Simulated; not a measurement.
Ta2O5:

```
Ta O
1.0
     3.84141    0.00000    0.00000
     0.00000    3.86272    0.00000
    -1.81894    0.00000    6.52896
Ta O
2 5
Cartesian
  0.9667 0.0000 1.3625
  1.0558 0.0000 5.1665
  1.0112 0.0000 3.2645
  2.8771 0.0000 0.8447
  -0.8547 0.0000 5.6843
  0.9311 1.9314 1.3167
  1.0914 1.9314 5.2123
```

The cell comes from a database or a generator and needn't be the stable form of this composition.

Base run:

- Program: an electronic-structure code
- Functional: PBE
- Potentials or basis: built-in PAW
- Cutoff: 420 eV (not typed: the program's choice for these potentials)
- k mesh: 5 × 5 × 3
- Occupations: fermi-dirac, width 0.05 eV
- Spin: no spin polarisation
- Hubbard terms: Ta d U = 3 eV

Its results: band gap on the k mesh 2.75 eV, indirect (least direct gap 3.27 eV); pressure 5.5 GPa; largest force 0.035 eV/Å.

Task: The run is repeated on the same cell with these changes: hubbard terms from Ta d U = 3 eV to Ta d U = 4 eV. What comes out?

Result: Band gap on the k mesh 2.88 eV, indirect (least direct gap 3.41 eV); pressure 6.1 GPa; largest force 0.067 eV/Å.

Caveats: odd divisions of the mesh miss points on the zone boundary, where band edges often lie, so the gap on the mesh can be too wide; spin-orbit coupling is left out, which moves the levels of the heavy elements; the density of states is complete only up to the lowest level of the last band computed.

A k mesh can miss the band edges.

Two timed runs behind this (inputs of 7 atoms) took 5.9 s of wall time each, on 4 threads of Arm Neoverse V1. Launch command: `dft run input.yaml --threads 4 --pin off --max-ram 11264MiB --backend cpu --events-out ev --progress --plain --runs-dir out`. The hosts were shared, and the program was a development build.
